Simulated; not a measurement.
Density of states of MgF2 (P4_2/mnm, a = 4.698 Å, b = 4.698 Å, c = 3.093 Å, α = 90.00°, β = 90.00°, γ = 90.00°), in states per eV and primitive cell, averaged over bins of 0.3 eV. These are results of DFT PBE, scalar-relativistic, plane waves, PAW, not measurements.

Cutoff 420 eV; k points 6×6×8 on the computed 6-atom cell (Γ-centred); Gaussian smearing, width 0.02 eV; no spin polarisation.

The cell is relaxed at this level. The states (both spins) are summed by tetrahedra on a 9×9×12 mesh at the self-consistent density. Energies are bin centres; the table starts no lower than −8 eV and ends at 6 eV, or lower where the solved bands end.

The gap is 6.83 eV at this level, with the zero inside it.

| E − E_F (eV) | total | F 2p | Mg 3s | F 2s |
| --- | --- | --- | --- | --- |
| -7.20 | 0.42 | 0.37 | 0.04 | 0.00 |
| -6.90 | 2.30 | 2.08 | 0.19 | 0.01 |
| -6.60 | 5.31 | 4.86 | 0.38 | 0.03 |
| -6.30 | 3.83 | 3.62 | 0.15 | 0.02 |
| -6.00 | 5.73 | 5.52 | 0.12 | 0.02 |
| -5.70 | 5.50 | 5.31 | 0.11 | 0.02 |
| -5.40 | 6.55 | 6.36 | 0.10 | 0.02 |
| -5.10 | 7.45 | 7.30 | 0.06 | 0.02 |
| -4.80 | 10.74 | 10.61 | 0.03 | 0.01 |
| -4.50 | 10.29 | 10.19 | 0.02 | 0.01 |
| -4.20 | 8.38 | 8.33 | 0.01 | 0.00 |
| -3.90 | 11.62 | 11.57 | 0.00 | 0.00 |
| -3.60 | 1.86 | 1.85 | 0.00 | 0.00 |
| -3.30 | 0.01 | 0.01 | 0.00 | 0.00 |
| -3.00 | 0.00 | 0.00 | 0.00 | 0.00 |
| -2.70 | 0.00 | 0.00 | 0.00 | 0.00 |
| -2.40 | 0.00 | 0.00 | 0.00 | 0.00 |
| -2.10 | 0.00 | 0.00 | 0.00 | 0.00 |
| -1.80 | 0.00 | 0.00 | 0.00 | 0.00 |
| -1.50 | 0.00 | 0.00 | 0.00 | 0.00 |
| -1.20 | 0.00 | 0.00 | 0.00 | 0.00 |
| -0.90 | 0.00 | 0.00 | 0.00 | 0.00 |
| -0.60 | 0.00 | 0.00 | 0.00 | 0.00 |
| -0.30 | 0.00 | 0.00 | 0.00 | 0.00 |
| 0.00 | 0.00 | 0.00 | 0.00 | 0.00 |
| 0.30 | 0.00 | 0.00 | 0.00 | 0.00 |
| 0.60 | 0.00 | 0.00 | 0.00 | 0.00 |
| 0.90 | 0.00 | 0.00 | 0.00 | 0.00 |
| 1.20 | 0.00 | 0.00 | 0.00 | 0.00 |
| 1.50 | 0.00 | 0.00 | 0.00 | 0.00 |
| 1.80 | 0.00 | 0.00 | 0.00 | 0.00 |
| 2.10 | 0.00 | 0.00 | 0.00 | 0.00 |
| 2.40 | 0.00 | 0.00 | 0.00 | 0.00 |
| 2.70 | 0.00 | 0.00 | 0.00 | 0.00 |
| 3.00 | 0.00 | 0.00 | 0.00 | 0.00 |
| 3.30 | 0.00 | 0.00 | 0.00 | 0.00 |
| 3.60 | 0.06 | 0.00 | 0.04 | 0.01 |
| 3.90 | 0.13 | 0.01 | 0.10 | 0.03 |
| 4.20 | 0.19 | 0.01 | 0.14 | 0.04 |
| 4.50 | 0.25 | 0.01 | 0.19 | 0.04 |
| 4.80 | 0.31 | 0.02 | 0.23 | 0.05 |
| 5.10 | 0.37 | 0.03 | 0.27 | 0.05 |
| 5.40 | 0.47 | 0.04 | 0.35 | 0.06 |
| 5.70 | 0.53 | 0.05 | 0.39 | 0.06 |

The columns after the total are the Löwdin projections on the occupied valence shells of the potentials. The rest of the total lies in shells that are empty in the free atom, which aren't projected, and between the atoms.

Timing: 3 timed runs behind this (inputs of 2 to 6 atoms) took 3.8 to 53 s of wall time each, on one thread (processor not recorded). Of these: PBE single point, 53 s. The program was a development build.
